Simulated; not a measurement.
# Li2O with Cd replacing Li: Gradients around a point defect

Defect: Cd replacing Li, cell charge +1, 24 atoms; a supercell of Li2O (antifluorite type, Fm-3m) built from a measured structure from the Crystallography Open Database (COD), with the ions relaxed around the defect (PBE).

```cif
data_Li15CdO8
_symmetry_space_group_name_H-M 'F-43m'
_symmetry_Int_Tables_number 216
_cell_length_a 9.2200
_cell_length_b 9.2200
_cell_length_c 9.2200
_cell_angle_alpha 90.000
_cell_angle_beta 90.000
_cell_angle_gamma 90.000
loop_
_atom_site_label
_atom_site_type_symbol
_atom_site_symmetry_multiplicity
_atom_site_Wyckoff_symbol
_atom_site_fract_x
_atom_site_fract_y
_atom_site_fract_z
Cd Cd 4 a 0.5000 0.0000 0.5000
Li2 Li 24 g 0.7500 0.9995 0.7500
Li8 Li 4 b 0.0000 0.5000 0.0000
Li9 Li 4 d 0.7500 0.7500 0.7500
Li10 Li 24 f 0.0000 0.7338 0.0000
Li16 Li 4 c 0.2500 0.2500 0.2500
O17 O 16 e 0.3668 0.1332 0.3668
O20 O 16 e 0.8757 0.8757 0.6243
```

One atom of each set is listed; the run and its k-mesh use a cell of 24 atoms with edges of 6.52, 6.52, 6.52 Å.

The numbers come from a DFT calculation (PBE, plane waves and PAW, scalar-relativistic, 420 eV cutoff, Γ-centred 4×4×4 k-points, Fermi–Dirac smearing 0.01 eV, cell charge +1).

Conventions: |V_zz| ≥ |V_yy| ≥ |V_xx|, η = (V_xx − V_yy)/V_zz, C_Q = eQV_zz/h.

Moments used: Q(17O) = -25.58 mb; Q(7Li) = -40.10 mb. A dash for C_Q marks nuclei without such a moment.

Question: List the sites by distance from the defect with their parameters.

Answer: The run is not spin-polarised.

```csv
site,atoms alike,distance (Å),V_zz (10²¹ V/m²),η,C_Q (MHz)
Cd,1,0.00,0.00,–,–
O17,4,2.13,4.40,0.00,-2.72
Li10,6,2.45,-0.21,0.25,0.206
Li2,6,3.26,-0.043,0.87,0.042
O20,4,3.82,0.32,0.00,-0.195
Li9,1,3.99,0.00,–,0
Li16,1,3.99,0.00,–,0
Li8,1,4.61,0.00,–,0
```

In the pure host every site is cubic and has no gradient, so all of these come from the defect and its images; values under about 0.05 can also be noise of the relaxation.

The impurity has 4 O at 2.13 Å.

The defect repeats with the cell of 24 atoms, so it feels its images. Li2, O20, Li9, Li16 and Li8 lie about as near to a second image as to the first, so V_zz and η there (zeros too) aren't those beside a lone defect. The relaxation keeps the site symmetry -43m of the start, so the impurity can't leave its site; a start off the site could end lower. A uniform background compensates the cell's charge. Without spin–orbit coupling (the program notes it for Cd) the gradients can shift by some per cent, and by up to a factor of two, as the program warns. With these PAW files V_zz is typically within 2 to 3 % of all-electron values, but misses above 10 % occur on Li. The cell keeps the host's lattice, and with the defect in it the PBE pressure is 16 GPa (in a charged cell this depends on the convention for the mean potential).

The run behind this (24 atoms in its input) needed 46 s (wall time) on one thread of Arm Neoverse V1, with a peak memory of 0.52 GiB. Command: `dft run input.yaml --threads 1 --pin off --max-ram 3072MiB --backend cpu --events-out ev --progress --plain --runs-dir out`. The machine was shared, so the time is rough. The program was a development build.
